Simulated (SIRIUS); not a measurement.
## YSb in SIRIUS: convergence with density cutoff

Input of the first run (density cutoff 2666.7 eV); the others differ in this setting and in those tied to it:

The input sirius.json:

```json
{
  "control": {
    "processing_unit": "cpu",
    "verbosity": 2,
    "num_bands_to_print": 21,
    "print_forces": true,
    "print_stress": true
  },
  "parameters": {
    "electronic_structure_method": "pseudopotential",
    "xc_functionals": ["XC_GGA_X_PBE", "XC_GGA_C_PBE"],
    "gk_cutoff": 6.4,
    "pw_cutoff": 14.0,
    "ngridk": [8, 8, 8],
    "shiftk": [0, 0, 0],
    "smearing": "methfessel_paxton",
    "smearing_width": 0.0018374661,
    "num_bands": 21,
    "num_mag_dims": 0,
    "num_dft_iter": 100,
    "energy_tol": 1e-08,
    "density_tol": 1e-06
  },
  "iterative_solver": {
    "type": "davidson",
    "min_tolerance": 1e-10
  },
  "mixer": {
    "type": "anderson",
    "beta": 0.7,
    "max_history": 8
  },
  "settings": {
    "tol_ne": 1e-10
  },
  "unit_cell": {
    "lattice_vectors": [
      [0.0, 5.848702355717, 5.848702355717],
      [5.848702355717, 0.0, 5.848702355717],
      [5.848702355717, 5.848702355717, 0.0]
    ],
    "atom_coordinate_units": "lattice",
    "atom_types": ["Sb", "Y"],
    "atom_files": {
      "Y": "Y.json",
      "Sb": "Sb.json"
    },
    "atoms": {
      "Sb": [
        [0.0, 0.0, 0.0]
      ],
      "Y": [
        [0.5, 0.5, 0.5]
      ]
    }
  }
}
```

Potentials or basis: JTH 2.0 PBE (PAW).

The run is started by

```bash
$ upf_to_json Y.GGA_PBE-JTH.UPF
$ upf_to_json Sb.GGA_PBE-JTH.UPF
$ OMP_NUM_THREADS=1 sirius.scf --input=sirius.json --output=out.json --task=0
```

Hardware: 1 thread of Arm Neoverse V1 (shared host).

```
density cutoff  pressure (GPa)  SCF cycles  CPU time (s)  peak memory (GiB)
     2666.7 eV            0.39          27            84               0.35
     3483.1 eV            0.37          32            96                0.4
     4408.2 eV            0.32          27            86               0.46
     5442.3 eV            0.34          32            95               0.55
     7197.4 eV            0.34          32            98               0.68
     9197.4 eV            0.33          32           110               0.87
    12245.1 eV            0.34          28           110                1.2
```

Against the tightest run, the pressure stays within 0.1 GPa from 2666.7 eV on. The tightest run that finished is the yardstick and may itself not be fully converged.

Caveat, for the tightest run too: this version's Methfessel-Paxton entropy term is faulty, so the free energy in the log is wrong and no energy is listed. The run has no spin-orbit coupling, so splittings on Sb are missing.
